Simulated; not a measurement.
## An elastic constant from a strain scan in TiRh

Method: DFT PBE, scalar-relativistic, plane waves, PAW. The runs took a 420 eV cutoff, a Γ-centred 16×16×16 mesh and Gaussian smearing (0.15 eV). No spin polarisation. Energies are free energies at this smearing, counted from the undisturbed cell; pressure is positive in compression.

The undisturbed cell (as given, not relaxed at this level; it stands at -0.9 GPa, and it needn't be the usual structure):

```xyz
2
Lattice="3.1152 0.0000 0.0000 0.0000 3.1152 0.0000 0.0000 0.0000 3.1152" Properties=species:S:1:pos:R:3 pbc="T T T"
Ti    1.5576    1.5576    1.5576
Rh    0.0000    0.0000    0.0000
```

The cell is strained by ε times the Voigt pattern (0, 1, 0, 0, 0, 0) (xx, yy, zz, yz, xz, xy; engineering shear) with fractional coordinates fixed. The cell holds 2 atoms in V0 = 30.23 Å³. The stress column is τ = (1/V0) dE/dε, got from the stress tensor σ (compression positive) at each point as −det(1 + εP) σ : P(1 + εP)⁻¹, with P the pattern as a tensor.

```csv
ε,ΔE (meV/atom),τ (GPa)
-0.0600,24.390,-11.534
-0.0300,3.836,-3.827
0.0000,0.000,0.942
0.0150,2.792,2.973
0.0450,16.720,6.897
0.0600,?,?
```

Problem. Which combination of elastic constants does this scan measure, and how large is it?

Solution. For small ε, τ = τ0 + Kε with K = pᵀCp, which for this pattern is C11 in the cubic axes. The parabola through τ at ε = -0.0300, 0 and 0.0150 has slope K = 143 GPa at zero. The energies per cell, E = NΔE, of the same two points give K = 2[E(ε₊)/ε₊ − E(ε₋)/ε₋]/[(ε₊ − ε₋)V0] = 148 GPa, in agreement.

Problem. Predict the withheld row at ε = 0.0600 from the harmonic law, and compare.

Solution. ΔE = V0(τ0 ε + Kε²/2)/N = 29.664 meV/atom and τ = 9.54 GPa. The calculation gives 27.919 meV/atom and 8.94 GPa: the energy lies 6 % below the harmonic value, as bonds soften when stretched.

In a metal these slopes depend on the k mesh and the smearing.

Time and hardware: 6 of the runs behind this (PBE single point; inputs of 2 atoms) needed 5 to 16 s of wall time each (median 12 s), on one thread (processor not recorded). The program was a development build.
